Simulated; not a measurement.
# ScBi (Fm-3m): convergence with k mesh

Aim: find how far k mesh must go before the results for ScBi settle, at PBE. This setting moves, with any that are tied to it; all else stays.

Everything below comes from runs of the program. Logs are shortened: lines on timing, memory, paths and dates and some standing lists are left out, and cuts for length are marked.

## (1) The crystal as given

The structure is cubic, space group Fm-3m (No. 225). Conventional cell: a = 6.024 Å, b = 6.024 Å, c = 6.024 Å, α = 90.00°, β = 90.00°, γ = 90.00°. Bi (site symmetry m-3m) has 6 Sc at 3.01 Å as nearest neighbours. Sc (site symmetry m-3m) has 6 Bi at 3.01 Å as nearest neighbours.

The cell comes from a database or a generator and needn't be the stable form of this composition.

## (2) With k mesh 3 × 3 × 3

input.yaml reads:

```yaml
crystal:
  lattice:
    - [0.0, 3.0120973178, 3.0120973178]
    - [3.0120973178, 0.0, 3.0120973178]
    - [3.0120973178, 3.0120973178, 0.0]
  atoms:
    - { symbol: Bi, position: [0.0, 0.0, 0.0] }
    - { symbol: Sc, position: [0.5, 0.5, 0.5] }
hamiltonian:
  xc: pbe
  pseudopotentials: { kind: nc, accuracy: standard }
kpoints:
  mp_grid: { grid: [3, 3, 3] }
scf:
  occupations: { method: methfessel_paxton, width: 0.1 }
output:
  forces: true
  stress: true
  eigenvalues: true
```

Potentials or basis: PseudoDojo standard (PBE files).

Launch:

```console
$ dft run input.yaml --threads 2 --pin off --max-ram 5632MiB --backend cpu --events-out ev --progress --plain --runs-dir out
```

Run time: 0.65 s. Hardware: 2 threads of Arm Neoverse V2, shared host; peak memory 0.32 GiB.

What came out:

* Free energy: -3543.9843 eV
* Pressure: 0.4 GPa
* Band gap on the k mesh: none (metal or under the smearing width)

## (3) With k mesh 4 × 4 × 4

Edit input.yaml of step 2 so:

```diff
@@ -12,3 +12,3 @@
 kpoints:
-  mp_grid: { grid: [3, 3, 3] }
+  mp_grid: { grid: [4, 4, 4] }
 scf:
```

Potentials or basis: PseudoDojo standard (PBE files).

Launch:

```console
$ dft run input.yaml --threads 2 --pin off --max-ram 5632MiB --backend cpu --events-out ev --progress --plain --runs-dir out
```

Run time: 1.1 s. Hardware: 2 threads of Arm Neoverse V2, shared host; peak memory 0.34 GiB.

Results:

* Free energy: -3544.1332 eV
* Pressure: 0.3 GPa
* Band gap on the k mesh: none (metal or under the smearing width)

## (4) With k mesh 5 × 5 × 5

Edit input.yaml of step 3 so:

```diff
@@ -12,3 +12,3 @@
 kpoints:
-  mp_grid: { grid: [4, 4, 4] }
+  mp_grid: { grid: [5, 5, 5] }
 scf:
```

Launch:

```console
$ dft run input.yaml --threads 2 --pin off --max-ram 5632MiB --backend cpu --events-out ev --progress --plain --runs-dir out
```

Wall time 0.99 s (2 threads of Arm Neoverse V2, shared host); peak memory 0.34 GiB.

What came out:

- Free energy: -3544.1473 eV
- Pressure: 0.3 GPa
- Band gap on the k mesh: none (metal or under the smearing width)

## (5) With k mesh 6 × 6 × 6

Edit input.yaml of step 4 so:

```diff
@@ -12,3 +12,3 @@
 kpoints:
-  mp_grid: { grid: [5, 5, 5] }
+  mp_grid: { grid: [6, 6, 6] }
 scf:
```

Launch:

```console
$ dft run input.yaml --threads 2 --pin off --max-ram 5632MiB --backend cpu --events-out ev --progress --plain --runs-dir out
```

It took 1.9 s on 2 threads of Arm Neoverse V2, shared host; peak memory 0.38 GiB.

What came out:

```yaml
Free_energy: -3544.1547 eV
Pressure: 0.2 GPa
Band_gap_on_the_k_mesh: none (metal or under the smearing width)
```

## (6) With k mesh 7 × 7 × 7

Edit input.yaml of step 5 so:

```diff
@@ -12,3 +12,3 @@
 kpoints:
-  mp_grid: { grid: [6, 6, 6] }
+  mp_grid: { grid: [7, 7, 7] }
 scf:
```

Potentials or basis: PseudoDojo standard (PBE files).

Launch:

```console
$ dft run input.yaml --threads 2 --pin off --max-ram 5632MiB --backend cpu --events-out ev --progress --plain --runs-dir out
```

Wall time 2.2 s (2 threads of Arm Neoverse V2, shared host); peak memory 0.39 GiB.

It converged, with:

* Free energy: -3544.1582 eV
* Pressure: 0.2 GPa
* Band gap on the k mesh: none (metal or under the smearing width)

## (7) With k mesh 9 × 9 × 9

Edit input.yaml of step 6 so:

```diff
@@ -12,3 +12,3 @@
 kpoints:
-  mp_grid: { grid: [7, 7, 7] }
+  mp_grid: { grid: [9, 9, 9] }
 scf:
```

Launch:

```console
$ dft run input.yaml --threads 2 --pin off --max-ram 5632MiB --backend cpu --events-out ev --progress --plain --runs-dir out
```

Wall time 3.7 s (2 threads of Arm Neoverse V2, shared host); peak memory 0.41 GiB.

The run converged. Its results:

| Property | Result |
| --- | --- |
| Free energy | -3544.1605 eV |
| Pressure | 0.2 GPa |
| Band gap on the k mesh | none (metal or under the smearing width) |

## (8) With k mesh 11 × 11 × 11

Edit input.yaml of step 7 so:

```diff
@@ -12,3 +12,3 @@
 kpoints:
-  mp_grid: { grid: [9, 9, 9] }
+  mp_grid: { grid: [11, 11, 11] }
 scf:
```

Launch:

```console
$ dft run input.yaml --threads 2 --pin off --max-ram 5632MiB --backend cpu --events-out ev --progress --plain --runs-dir out
```

It took 4.1 s on 2 threads of Arm Neoverse V2, shared host; peak memory 0.45 GiB.

It converged, with:

* Free energy: -3544.1634 eV
* Pressure: 0.2 GPa
* Band gap on the k mesh: none (metal or under the smearing width)

## (9) With k mesh 13 × 13 × 13

Edit input.yaml of step 8 so:

```diff
@@ -12,3 +12,3 @@
 kpoints:
-  mp_grid: { grid: [11, 11, 11] }
+  mp_grid: { grid: [13, 13, 13] }
 scf:
```

Potentials or basis: PseudoDojo standard (PBE files).

Launch:

```console
$ dft run input.yaml --threads 2 --pin off --max-ram 5632MiB --backend cpu --events-out ev --progress --plain --runs-dir out
```

Standard output:

```text
Warning: RAYON_NUM_THREADS=2 ignored (pool sized by the plan → 2); use --threads N
Engine: dft, aarch64-unknown-linux-gnu
Pseudopotentials: kind: nc
Pseudopotential: Bi, nc, valence charge 15, recommended cutoff 897.975746 eV (normal), Bi.nc.paw (PseudoDojo's, or run here from an input of PseudoDojo's; its table is named by hamiltonian.pseudopotentials.accuracy)
Pseudopotential: Sc, nc, valence charge 11, recommended cutoff 1061.244064 eV (normal), Sc.nc.paw (PseudoDojo's, or run here from an input of PseudoDojo's; its table is named by hamiltonian.pseudopotentials.accuracy)
Functional definition: PBE
  parameter kappa = 0.804
  parameter beta = 0.06672455060314922
  exchange = pbe_x(kappa = kappa, mu = beta*pi^2/3)
  correlation = pbe_c(beta = beta)
Crystal: 2 atoms, lattice volume = 54.656 Å³
Basis set: ecut = 1061.244064 eV, 4285 PW (Γ), exchange–correlation on 96×96×96 points (8 copies of the dense FFT grid, shifted against one another)
Bands: 17, of which v1, the nominal top of the filled ones, is band 13 counted from 1 (12 counted from 0)
Symmetry: 48 space group operations
Space group: Fm-3m (ITA 225), of the structure as read, at distance tolerance 3.8e-5 Å
k-points: 84 of 2197
Non-local potential: Bi, projectors of the file, l = 0: 3, l = 1: 2, l = 2: 2, l = 3: 1
Non-local potential: Sc, projectors of the file, l = 0: 2, l = 1: 2, l = 2: 2
Initial density: superposition of atomic densities (chi_scale 0.1, normalization cell, long waves kept (reshape's long-wave potential 0.00 eV rms))
Initial wavefunctions: pseudopotential atomic-orbital guess
Functional: x = pbe(κ = 0.804, μ = 0.2195149727645171), c = pbe(β = 0.06672455060314922)
SCF iter   1: F=—  HF=-3544.433976 eV  |F-HF|=—  |Δ(HF+E_count)|=         —  Δρ=4.15e-2  dr2=1.17e0  ethr=3.10e-3  ⟨swp⟩=5.0  Hψ=6106  notcnv=0
preconditioner: auto → Kerker (q_TF=auto, 2.411 Å⁻¹)  [metal: Δε(μ)=0.014 eV  Ē_g=14.735 eV  σ=0.100 eV  W_gap=0.11  n_scr=14 (ndim 8)  ℏωp=21.3 eV  f_vac=0.000  D(μ)=0.76/eV (n_scr^D=0)]
SCF iter   2: F=—  HF=-3544.180755 eV  |F-HF|=—  |Δ(HF+E_count)|=   2.53e-1  S|Δr|=    0.00e0  Δρ=1.67e-2  dr2=1.31e-1  ethr=3.10e-3  ⟨swp⟩=3.0  Hψ=2626  notcnv=0
preconditioner: auto → none  [insulator: Δε(μ)=0.075 eV  Ē_g=5.877 eV  σ=0.100 eV  W_gap=0.54  n_scr=14 (ndim 8)  ℏωp=14.2 eV  f_vac=0.000  D(μ)=0.56/eV (n_scr^D=0)  ε∞_Penn≈6.8]
SCF iter   3: F=—  HF=-3544.166574 eV  |F-HF|=—  |Δ(HF+E_count)|=   1.42e-2  S|Δr|=    0.00e0  Δρ=8.08e-3  dr2=3.48e-2  ethr=5.04e-4  ⟨swp⟩=2.0  Hψ=2520  notcnv=0
SCF iter   4: F=—  HF=-3544.161203 eV  |F-HF|=—  |Δ(HF+E_count)|=   5.37e-3  S|Δr|=    0.00e0  Δρ=2.34e-3  dr2=1.26e-3  ethr=1.34e-4  ⟨swp⟩=2.0  Hψ=2522  notcnv=0
SCF iter   5: F=—  HF=-3544.161770 eV  |F-HF|=—  |Δ(HF+E_count)|=   5.68e-4  S|Δr|=    0.00e0  Δρ=3.81e-4  dr2=6.50e-5  ethr=4.85e-6  ⟨swp⟩=2.5  Hψ=2141  notcnv=0
SCF iter   6: F=—  HF=-3544.161642 eV  |F-HF|=—  |Δ(HF+E_count)|=   1.28e-4  S|Δr|=    0.00e0  Δρ=1.18e-4  dr2=3.80e-6  ethr=2.50e-7  ⟨swp⟩=2.0  Hψ=1996  notcnv=0
SCF iter   7: F=—  HF=-3544.161641 eV  |F-HF|=—  |Δ(HF+E_count)|=   1.07e-6  S|Δr|=    0.00e0  Δρ=2.61e-5  dr2=1.95e-7  ethr=1.46e-8  ⟨swp⟩=2.2  Hψ=2224  notcnv=0
SCF iter   8: F=-3544.161641 eV  HF=-3544.161641 eV  |F-HF|=2.54e-9  |Δ(HF+E_count)|=   8.57e-8  S|Δr|=    0.00e0  Δρ=3.10e-6  dr2=3.36e-9  ethr=3.85e-10  ⟨swp⟩=5.7  Hψ=6405  notcnv=0
SCF 1 converged in 8 iterations: F = -3544.161641 eV  dr2 = 3.36e-9
SCF converged after 8 iterations
Stability not checked: this state was not tested for a lower state beside it, because cold or Methfessel-Paxton smearing, or corrected tetrahedra, fill the levels in a way that the test cannot read (fill_not_monotonic; see scf.lower_state_search)
Free energy (F): -3544.161641 eV
Harris-Foulkes:  -3544.161641 eV  (|F-HF|=2.54e-9)
Internal energy: -3544.161474 eV  (E = F + TS)
E sigma→0 (E₀):  -3544.161599 eV
Entropy (-TS):   -0.000167 eV (-0.083 meV/atom)
Fermi energy:    10.879232 eV
--- Per-component energies (eV) ---
  E_band       = -246.537060
  E_kinetic    = 1545.409716
  E_local      = -2340.718317  (includes V_loc(G=0)·N_el)
  E_nonlocal   = -352.223440
  E_hartree    = 733.201091
  E_xc         = -804.097437
  E_vxc        = -565.404883  (∫ρ·V_xc dr)
  E_ewald      = -2325.733087
  E_smearing   = -0.000167  (= −TS)
  E_closure    = -0.000000  (closes the sum)
  Σ components = -3544.161641   (vs F -3544.161641, Δ=0.00e0)
--- Forces (eV/Å), atoms counted from 1 ---
  atom   1  Bi    -0.00000000     0.00000000    -0.00000000
  atom   2  Sc     0.00000000    -0.00000000    -0.00000000
  max |Σ_I F_I| component: 8.84e-29 eV/Å
--- Stress (GPa, compression-positive) ---
        0.171812       0.000000      -0.000000
        0.000000       0.171812      -0.000000
       -0.000000       0.000000       0.171812
  P = ⅓ Tr σ = 0.1718 GPa (1.718 kbar)
--- Band table (eV; the first three rows and the last of 84) ---
  k-point 0: bands = ["-39.3299", "-17.9441", "-17.9441", "-17.9441", "-11.3518", "-11.3518", "-11.2990", "-11.2990", "-11.2990", "-0.7549", "11.5849", "11.5849", "11.5849", "11.9403", "11.9403", "12.1059", "12.1059"]
  k-point 1: bands = ["-39.3298", "-17.9460", "-17.9448", "-17.9448", "-11.3504", "-11.3504", "-11.2985", "-11.2981", "-11.2981", "-0.7002", "10.9580", "11.2523", "11.2523", "11.7006", "11.7006", "12.0626", "12.7666"]
  k-point 2: bands = ["-39.3296", "-17.9510", "-17.9466", "-17.9466", "-11.3464", "-11.3464", "-11.2972", "-11.2955", "-11.2955", "-0.5414", "9.7872", "10.6444", "10.6444", "11.7958", "11.7958", "12.0690", "13.5319"]
  k-point 83: bands = ["-39.3278", "-17.9637", "-17.9606", "-17.9599", "-11.3504", "-11.3287", "-11.2915", "-11.2867", "-11.2708", "0.6297", "7.8175", "8.1751", "8.7103", "12.3131", "12.4346", "12.7666", "12.8336"]
```

Wall time 6 s (2 threads of Arm Neoverse V2, shared host); peak memory 0.49 GiB.

Results:

```yaml
Free_energy: -3544.1616 eV
Pressure: 0.2 GPa
Band_gap_on_the_k_mesh: none (metal or under the smearing width)
```

## (10) Result

| k mesh | energy less the tightest run, at zero smearing (meV/atom) | pressure (GPa) | SCF cycles | CPU time (s) | peak memory (GiB) |
| --- | --- | --- | --- | --- | --- |
| 3 × 3 × 3 | 89.42 | 0.39 | 9 | 1.1 | 0.32 |
| 4 × 4 × 4 | 14.20 | 0.26 | 9 | 2.1 | 0.34 |
| 5 × 5 × 5 | 7.38 | 0.27 | 8 | 1.8 | 0.34 |
| 6 × 6 × 6 | 3.64 | 0.22 | 9 | 3.5 | 0.38 |
| 7 × 7 × 7 | 1.80 | 0.21 | 9 | 4.2 | 0.39 |
| 9 × 9 × 9 | 0.71 | 0.17 | 9 | 7.2 | 0.41 |
| 11 × 11 × 11 | -0.82 | 0.16 | 8 | 8.1 | 0.45 |
| 13 × 13 × 13 | 0.00 | 0.17 | 8 | 12 | 0.49 |

Against the tightest run, the energy stays within 1 meV/atom from 9 × 9 × 9 on; the pressure stays within 0.1 GPa from 4 × 4 × 4 on. Meshes of other sizes hit other points, so gaps and Fermi surfaces needn't settle smoothly. The tightest run that finished is the yardstick and may itself not be fully converged.

Caveats: spin-orbit coupling is left out, which moves the levels of the heavy elements.
